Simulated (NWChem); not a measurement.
SnS2 (Berndtite-2T) in NWChem: convergence with cutoff

SnS2 (Berndtite-2T):

```
Sn S
1.0
     3.63900    0.00000    0.00000
    -1.81950    3.15147    0.00000
     0.00000    0.00000    5.86800
Sn S
1 2
Direct
  0.99016 0.98852 0.00451
  0.66031 0.33255 0.74897
  0.33613 0.66774 0.24460
```

The cell isn't the ideal one: atoms moved at random.

- Program: NWChem 7.2.2
- Task: convergence study
- Functional: PBE
- Potentials or basis: NWChem's default library (pspw_default)
- Cutoff: 245 eV
- Density cutoff: 490 eV
- k mesh: 3 × 3 × 3
- Occupations: fermi-dirac, width 0.05 eV
- Spin: no spin polarisation

These are the settings of the first run; the series varies cutoff, with any setting tied to it.

Hardware: 1 thread of Arm Neoverse V2, with other jobs on the host.

```tsv
cutoff	energy less the tightest run, at zero smearing (meV/atom)	pressure (GPa)	largest force (eV/Å)	gap on the mesh (eV)	SCF cycles	CPU time (s)	peak memory (GiB)
9 Ha	414.17	-19.00	2.085	1.562	12	16	0.09
14 Ha	101.50	-13.72	2.016	1.520	12	28	0.11
18 Ha	55.67	-13.21	2.017	1.523	15	40	0.13
22 Ha	32.61	-13.25	2.023	1.522	15	61	0.17
27 Ha	11.37	-12.96	2.019	1.520	15	74	0.19
33 Ha	1.70	-12.76	2.022	1.521	16	130	0.29
40 Ha	0.36	-12.66	2.025	1.521	18	150	0.31
48 Ha	0.00	-12.63	2.019	1.520	20	200	0.37
```

Against the tightest run, the energy stays within 1 meV/atom from 40 Ha on; the pressure stays within 0.1 GPa from 40 Ha on; the gap on the mesh stays within 0.01 eV from 14 Ha on. Not settled before the last step: the largest force (to 0.005 eV/Å). The tightest run that finished is the yardstick and may itself not be fully converged.

Caveat, for the tightest run too: the k mesh is coarse (spacing up to 0.66 Å⁻¹), so the values aren't converged; potentials of this library can shift pressures by several GPa and gaps by up to half an eV, enough to turn an indirect gap into a direct one; spin-orbit coupling is left out, which moves the levels of the heavy elements; an odd mesh through Γ misses points on the zone boundary, where band edges often lie.
